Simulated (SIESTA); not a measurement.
The system is BaBrF.

```
Ba Br F
1.0
     4.50800    0.00000    0.00000
     0.00000    4.50800    0.00000
     0.00000    0.00000    7.44100
Ba Br F
2 2 2
Cartesian
  0.0000 2.2540 6.0190
  2.2540 0.0000 1.4220
  0.0000 2.2540 2.6066
  2.2540 0.0000 4.8344
  2.2540 2.2540 0.0000
  0.0000 0.0000 0.0000
```

Base run:

* Program: SIESTA 5.4.2
* Functional: PBEsol
* Potentials or basis: PseudoDojo 0.4 standard (PBEsol files)
* Basis: DZP (energy shift 0.003 Ry; two zetas on semicore shells; d shell added on Ba)
* Grid cutoff: 800 Ry
* Energy shift: 0.003 Ry
* k mesh: 6 × 6 × 4
* Occupations: fermi-dirac, width 0.05 eV
* Spin: no spin polarisation

Its results: band gap on the k mesh 5.08 eV, direct; pressure -0.8 GPa; largest force 0.026 eV/Å.

Q: The run is repeated on the same cell with these changes: functional from PBEsol to BLYP; potentials or basis from PseudoDojo 0.4 standard (PBEsol files) to PseudoDojo 0.4 standard (PBE files). What comes out?

A: Band gap on the k mesh 5.20 eV, direct; pressure 4.5 GPa; largest force 0.200 eV/Å.

Caveats: this set's barium file shifts pressures by up to 1 GPa against other sets; spin-orbit coupling is left out, which moves the levels of the heavy elements; the basis of atomic orbitals isn't converged, which shifts pressures, moduli and gaps; the potentials were made for another functional, which shifts forces and pressure (some runs).

Not every run made on this cell is shown here.

Wall-clock times with 6 atoms in the input: PBEsol band structure, 77 s on one thread of Intel Xeon 6975P-C (Granite Rapids); BLYP band structure, 2 min on one thread of AMD EPYC 7R43 (Zen 3). Launch command of the longer: `siesta BaBrF.fdf > BaBrF.out 2>&1`. This isn't a like-for-like benchmark. The hosts were shared, so the times are rough.
